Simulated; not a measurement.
# Convergence of Ti₅Al₂C₃ with the occupation rule

The calculation used DFT PBE, scalar-relativistic, plane waves, PAW.

```xyz
10
Lattice="1.5366 0.8871 16.2063 -1.5366 0.8871 16.2063 0.0000 -1.7743 16.2063" Properties=species:S:1:pos:R:3 pbc="T T T"
Ti    0.0000    0.0000   24.3094
Ti    0.0000    0.0000   38.1563
Ti    0.0000    0.0000   33.5543
Ti    0.0000    0.0000   15.0645
Ti    0.0000    0.0000   10.4625
Al    0.0000    0.0000   28.9816
Al    0.0000    0.0000   19.6372
C     0.0000    0.0000   41.8133
C     0.0000    0.0000    6.8056
C     0.0000    0.0000    0.0000
```

* plane-wave cutoff: 420 eV
* Γ-centred k-mesh: 12×12×12
* spin treatment: unpolarised

The atoms are held and the occupation rule is swept. Energies are extrapolated to zero smearing and count from the reference run, 12×12×12 Γ-centred mesh, Gaussian smearing 0.1 eV. The cell isn't necessarily relaxed at this level. Pressure is positive in compression.

```tsv
rule, width (eV)	ΔE (meV/atom)	ΔF, free energy (meV/atom)	P (GPa)	largest change of a force component (eV/Å)
Gaussian 0.1	0.00	0.00	0.36	0.000
Gaussian 0.02	0.18	1.11	0.35	0.009
Gaussian 0.05	0.12	0.81	0.35	0.007
Gaussian 0.3	-0.29	-7.19	0.45	0.041
Fermi–Dirac 0.05	-0.05	-0.61	0.36	0.006
Fermi–Dirac 0.3	5.95	-58.2	1.18	0.161
Fermi–Dirac 0.5	22.8	-184	3.08	0.292
Methfessel–Paxton 0.01	0.19	1.19	0.35	0.011
Methfessel–Paxton 0.2	-0.11	0.80	0.35	0.005
cold 0.02	0.18	1.18	0.35	0.012
cold 0.05	0.15	1.11	0.34	0.013
cold 0.2	-0.18	0.88	0.35	0.015
tetrahedron	-0.50	0.50	0.35	0.018
```

Time and hardware: 13 timed runs behind this (PBE single point; inputs of 10 atoms) took 37 to 98 s of wall time each (median 41 s), on 2 threads of Arm Neoverse N1 or Intel Xeon at 2.7 GHz. Launch command: `dft run input.yaml --threads 2 --pin off --max-ram 5120MiB --backend cpu --events-out ev --progress --plain --runs-dir out`. The hosts were shared, so the times are rough. The program was a development build.
